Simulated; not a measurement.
# HfCo: pressure and energy less free atoms against volume per atom

Results calculated with an electronic-structure code, not measured. Periodic Kohn-Sham DFT of a crystal at fixed atoms; pressure and stress are positive in compression; the energy is the free energy less that of spherical unpolarised free atoms; site moments are those in the method's own spheres, positive along +z.

Cell of the first row (space group Pm-3m, No. 221):
```
HfCo
1.0
      3.1000     0.0000     0.0000
      0.0000     3.1000     0.0000
      0.0000     0.0000     3.1000
Hf Co
1 1
Direct
  0.50000 0.50000 0.50000
  0.00000 0.00000 0.00000
```

Settings of every row: method all-electron LAPW; functional PBE; relativity scalar; k mesh 13x13x13; filling fermi-dirac; smearing width 0.08 eV; basis error target 0.5 meV/atom; nucleus gaussian.

Atom:
| element | start moment (bohr magneton) |
| --- | --- |
| Hf | 0 |
| Co | 2 |

Limits: no spin-orbit coupling on heavy atoms; with one magnetic atom in the cell only parallel moments are possible.

| row | volume per atom (Å³) | pressure (GPa) | energy less free atoms (eV/atom) | cell moment (bohr magneton) |
| --- | --- | --- | --- | --- |
| 1 | 14.895 | 10.972 | -8.1681 | 0.736 |
| 2 | 15.362 | 5.329 | -8.1917 | 0.792 |
| 3 | 15.837 | 0.423 | -8.2 | 0.846 |
| 4 | 16.312 | ? | ? | ? |
| 5 | 16.787 | -7.41 | -8.1782 | 0.921 |

Question: what pressure and energy less free atoms should row 4 give?

Worked fit of pressure. Take u = (V_r/V)^(2/3) − 1 with V_r = 15.599 Å³ an atom, which is twice the finite (Eulerian) strain; such expansions in the strain, on which the Birch-Murnaghan equation of state is built, carry the rest volume and the bulk modulus. The shown rows have u = 0.03127, 0.01026, -0.01004, -0.04775. Least squares give pressure = 2.7879 + 242.571 × u + 608.11 × u² GPa; a straight line predicts inner rows, each left out in turn, worse (root mean square 0.59 against 0.024 GPa). The rows lie off it by 0.004, -0.012, 0.009, -0.002 (root mean square 0.0078 GPa). The pressure vanishes at u = -0.0118, or V = 15.88 Å³ an atom, and there the bulk modulus at fixed shape and fractions is B = −V dP/dV = (2/3)(1 + u) dP/du = 150 GPa. The withheld row has u = -0.02936, so the fit gives 2.7879 + 242.571 × (-0.02936) + 608.11 × (-0.02936)² = -3.810 GPa.

The calculation gave -3.78 GPa. The fit lies 0.030 GPa (0.16 % of the column's range) below it; its largest miss of a shown row is 0.012 GPa.

Worked fit of energy less free atoms. Take u = (V_r/V)^(2/3) − 1 with V_r = 15.599 Å³ an atom, which is twice the finite (Eulerian) strain; such expansions in the strain, on which the Birch-Murnaghan equation of state is built, carry the rest volume and the bulk modulus. The shown rows have u = 0.03127, 0.01026, -0.01004, -0.04775. Least squares give energy less free atoms = −8.19765 + 0.4095 × u + 17.11 × u² eV/atom; a straight line predicts inner rows, each left out in turn, worse (root mean square 0.017 against 0.0001 eV/atom). The rows lie off it by 0.0000, -0.0001, 0.0000, 0.0000. Its lowest point lies at u = -0.0120, or V = 15.88 Å³ an atom, and the curvature there gives the bulk modulus at fixed shape and fractions, B = (4/9)(1 + u)² E″(u)/V = 150 GPa. The withheld row has u = -0.02936, so the fit gives −8.19765 + 0.4095 × (-0.02936) + 17.11 × (-0.02936)² = -8.1949 eV/atom.

The calculation gave -8.1949 eV/atom. The fit meets it to the printed digit.

The other values of row 4: cell moment 0.89 bohr magneton.

Cost: 5 timed runs behind this (inputs of 2 atoms) took 77 s to 1.7 min of wall time each (median 86 s), on one thread (processor not recorded). The program was a development build.
